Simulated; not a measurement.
# Al$_{3}$GaN$_{4}$: ideal shear of a crystal plane

Theory: DFT PBEsol, scalar-relativistic, plane waves, PAW. The runs took a 420 eV cutoff, a Γ-centred 5×5×3 mesh and Gaussian smearing (0.05 eV). No spin polarisation. Energies are free energies at this smearing, counted from the undisturbed cell; pressure is positive in compression.

Zero of the scan (relaxed at this level; it needn't be the usual structure):

```
Al Ga N
1.0
     0.00000   -4.40699    0.00000
     0.00000    0.00000   -4.40699
     8.81399    0.00000    0.00000
Al Ga N
6 2 8
Direct
  0.50000 0.00000 0.06120
  0.50000 0.00000 0.56120
  0.00000 0.50000 0.06120
  0.00000 0.50000 0.56120
  0.50000 0.50000 0.31120
  0.50000 0.50000 0.81120
  0.00000 0.00000 0.31120
  0.00000 0.00000 0.81120
  0.25529 0.74471 0.18355
  0.25529 0.74471 0.68355
  0.74471 0.25529 0.18355
  0.74471 0.25529 0.68355
  0.25529 0.25529 0.93885
  0.25529 0.25529 0.43885
  0.74471 0.74471 0.93885
  0.74471 0.74471 0.43885
```

The cut lies on the cell's a–b face, a (1 0 0) plane (indices in the standard cell, whose axes needn't be the Cartesian ones shown) of area 19.42 Å², between layers 1.08 Å apart. Vector c is tilted by f times 1·a + 0·b (length 4.407 Å) with the atoms' Cartesian places fixed: one unrelaxed fault a cell. The traction is dγ/du, the slope of γ against the slip u in Å. Some rows repeat others by symmetry and weren't run.

| f | γ (mJ/m²) | traction (GPa) |
| --- | --- | --- |
| 0.0000 | 0 | 0.0 |
| 0.1000 | 1428 | 60.9 |
| 0.2000 | 4620 | 71.9 |
| 0.3000 | 6932 | 30.6 |
| 0.4000 | 7661 | 7.8 |
| 0.5000 | 7815 | 0.0 |
| 0.6000 | 7661 | -7.8 |
| 0.7000 | 6932 | -30.6 |
| 0.8000 | 4620 | -71.9 |
| 0.9000 | 1428 | -60.9 |

Read off the first barrier and the stress needed to climb it, and compare with Frenkel's sinusoid.

The first sampled maximum lies at f = 0.500, a slip of 2.20 Å, with γ ≈ 7815 mJ/m², which stands in for the unstable fault energy γ_us, and the steepest sampled slope before it is 71.9 GPa. A sinusoid γ = γ_us sin²(πu/λ) with its maximum there has λ = 4.41 Å and a largest slope πγ_us/λ = 55.7 GPa (1 mJ/m² per Å = 0.01 GPa).

Is there a metastable fault on this line?

Apart from points where γ returns to about zero, no local minimum shows among the samples, so at this sampling the line offers no fault for a dislocation to split on; a fault can still lie off the line.

The cut is rigid; relaxing the faces lowers these energies and usually the stresses.

The gap closes along the scan, which can put kinks into the curve.

Cost: 6 runs of about 3.9 core-minutes in all, on Intel Xeon Platinum 8259CL (Skylake/Cascade Lake) (shared hosts).